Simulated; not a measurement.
This script for densities of the highest filled and lowest empty bands of BeTe, space group P6_3mc with the DFT code, driven from Python holds a mistake.

`POSCAR_bete`
```text
BeTe
1.0
   3.99663755    0.00000000    0.00000000
  -1.99831878    3.46118965    0.00000000
   0.00000000    0.00000000    6.58677100
Be Te
2 2
Direct
   0.66666667    0.33333333    0.50043300
   0.33333333    0.66666667    0.00043300
   0.66666667    0.33333333    0.87456800
   0.33333333    0.66666667    0.37456800
```

`partial.py`:
```python
"""Densities of the top valence and bottom conduction bands of BeTe."""

import itertools

import dft as az
from ase.io import read
import numpy as np

atoms = read("POSCAR_bete", format="poscar")
bete = az.Crystal.from_ase(atoms)

job = (
    bete.calculation()
    .functional(az.Functional.LDA)
    .pseudopotentials("paw")
    .basis(19 * az.Ha)
    .kpoints(5, 5, 3, center="gamma")
    .scf(tolerance=1e-07)
    .occupations("fixed")
    .band_densities([("v3", "v1"), ("c1", "c1")])
)
def show(event):
    row = event["data"]
    if event["event"] == "scf_iter" and row.get("harris_foulkes_ev") is not None:
        print(f"  iteration {row['iter']:3d}  Harris-Foulkes {row['harris_foulkes_ev']:.5f} eV  residual {row['dr2_ev']:.2e}")


outcome = job.session().plan().execute(on_event=show)
report = outcome.report
# share of each window within a sphere about each atom, summed on the grid
cell = np.asarray(outcome.lattice.cell_ang)
for names, window in zip([("v3", "v1"), ("c1", "c1")], outcome.band_densities().windows):
    density = window.outcome.density
    rho = density.channels[0].density_e_per_ang3
    axes = density.fft_grid_basis @ cell
    points = np.stack(np.meshgrid(*(np.arange(n) / n for n in rho.shape), indexing="ij"), axis=-1)
    print("bands", names, "electrons", np.round(window.outcome.n_electrons, 3), "peak", round(float(rho.max()), 3), "e/A^3")
    for index, site in enumerate(outcome.lattice.sites):
        offset = points - np.asarray(site.position_ang) @ np.linalg.inv(axes)
        offset -= np.round(offset)
        distance = np.min([np.linalg.norm((offset + image) @ axes, axis=-1) for image in itertools.product((-1, 0, 1), repeat=3)], axis=0)
        print(f"   {index} {site.symbol:2s} {100 * rho[distance < 1.0].sum() / rho.sum():5.1f} % within 1.0 A")
```

Running `python partial.py` prints:
```text
Traceback (most recent call last):
  File "partial.py", line 9, in <module>
    atoms = read("POSCAR_bete", format="poscar")
  ...
ase.io.formats.UnknownFileTypeError: poscar
```
(Library frames cut from the traceback.)

Find the fault and give the corrected script.

The fault: the file is read under the wrong format. The correction:

The script, `partial.py`:
```python
"""Densities of the top valence and bottom conduction bands of BeTe."""

import itertools

import dft as az
from ase.io import read
import numpy as np

atoms = read("POSCAR_bete", format="vasp")
bete = az.Crystal.from_ase(atoms)

job = (
    bete.calculation()
    .functional(az.Functional.LDA)
    .pseudopotentials("paw")
    .basis(19 * az.Ha)
    .kpoints(5, 5, 3, center="gamma")
    .scf(tolerance=1e-07)
    .occupations("fixed")
    .band_densities([("v3", "v1"), ("c1", "c1")])
)
def show(event):
    row = event["data"]
    if event["event"] == "scf_iter" and row.get("harris_foulkes_ev") is not None:
        print(f"  iteration {row['iter']:3d}  Harris-Foulkes {row['harris_foulkes_ev']:.5f} eV  residual {row['dr2_ev']:.2e}")


outcome = job.session().plan().execute(on_event=show)
report = outcome.report
# share of each window within a sphere about each atom, summed on the grid
cell = np.asarray(outcome.lattice.cell_ang)
for names, window in zip([("v3", "v1"), ("c1", "c1")], outcome.band_densities().windows):
    density = window.outcome.density
    rho = density.channels[0].density_e_per_ang3
    axes = density.fft_grid_basis @ cell
    points = np.stack(np.meshgrid(*(np.arange(n) / n for n in rho.shape), indexing="ij"), axis=-1)
    print("bands", names, "electrons", np.round(window.outcome.n_electrons, 3), "peak", round(float(rho.max()), 3), "e/A^3")
    for index, site in enumerate(outcome.lattice.sites):
        offset = points - np.asarray(site.position_ang) @ np.linalg.inv(axes)
        offset -= np.round(offset)
        distance = np.min([np.linalg.norm((offset + image) @ axes, axis=-1) for image in itertools.product((-1, 0, 1), repeat=3)], axis=0)
        print(f"   {index} {site.symbol:2s} {100 * rho[distance < 1.0].sum() / rho.sum():5.1f} % within 1.0 A")
```

After the fix:

```console
$ python partial.py
  iteration   1  Harris-Foulkes -13832.20713 eV  residual 1.72e-02
  iteration   2  Harris-Foulkes -13832.20146 eV  residual 2.87e-03
  iteration   3  Harris-Foulkes -13832.20043 eV  residual 1.02e-04
  iteration   4  Harris-Foulkes -13832.20040 eV  residual 1.15e-05
  iteration   5  Harris-Foulkes -13832.20041 eV  residual 8.30e-07
  iteration   6  Harris-Foulkes -13832.20041 eV  residual 2.51e-08
bands ('v3', 'v1') electrons [6.] peak 0.218 e/A^3
   0 Be   5.9 % within 1.0 A
   1 Be   5.9 % within 1.0 A
   2 Te   9.9 % within 1.0 A
   3 Te   9.9 % within 1.0 A
bands ('c1', 'c1') electrons [2.] peak 0.066 e/A^3
   0 Be   9.9 % within 1.0 A
   1 Be   9.9 % within 1.0 A
   2 Te   4.0 % within 1.0 A
   3 Te   4.0 % within 1.0 A
```

What to keep in mind:
- Absolute energies stand on the zero of these potentials, so only differences at equal settings mean something. A total without «per atom» is that of the cell as typed.
- The structure comes from a database of computed cells and needn't be a stable or known phase.
- The windows are summed over all k-points with every state counted as full, the empty ones too; where a window cuts a degenerate level its bands share the weight. Values near the nuclei depend on the potentials. Spheres that overlap count density twice, so shares are no populations.
- The whole script took 3.7 s on 1 thread of Arm Neoverse V2 (shared host), peak memory 0.41 GiB.

(Lines on the test bed's own set-up are left out of the output.)
